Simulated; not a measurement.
A crystal relaxed with r2SCAN has space group I4/mmm (No. 139) and a = 4.534 Å, c = 15.391 Å.

```csv
atom,site,x,y,z
Ca,4e,0.5000,0.5000,0.1713
Ca,4c,0.5000,0.0000,0.0000
Xx,4e,0.5000,0.5000,0.3630
O,2b,0.5000,0.5000,0.0000
```

The r2SCAN gap is indirect, 1.58 eV (Γ to M), below the direct gap of 1.82 eV at M. The HSE06 gap is indirect, 1.95 eV (Γ to M), below the direct gap of 2.21 eV at M. PBE gives an indirect gap of 1.19 eV, from Γ to M; the least direct gap is 1.41 eV at M. Meshes: r2SCAN 8×8×8, HSE06 4×4×4, PBE 8×8×8.

Question: Which element is Xx?
A. P
B. Bi
C. As
D. N

Answer: C. Xx is As: Ca₄As₂O (I4/mmm) from a database structure. Around Ca lie 1 O at 2.64 Å and 5 As at 2.95–3.25 Å; around Ca lie 2 O at 2.27 Å and 4 As at 3.10 Å; around As lie 9 Ca at 2.95–3.25 Å; around O lie 6 Ca at 2.27–2.64 Å.

Calculated for a static, non-magnetic cell.

Spin-orbit coupling is left out.

Timing: 6 timed runs behind this (inputs of 7 atoms) needed 11 s to 2.7 min of wall time each (median 44 s), on 4 threads of Arm Neoverse V1. The hosts were shared, and the program was a development build.
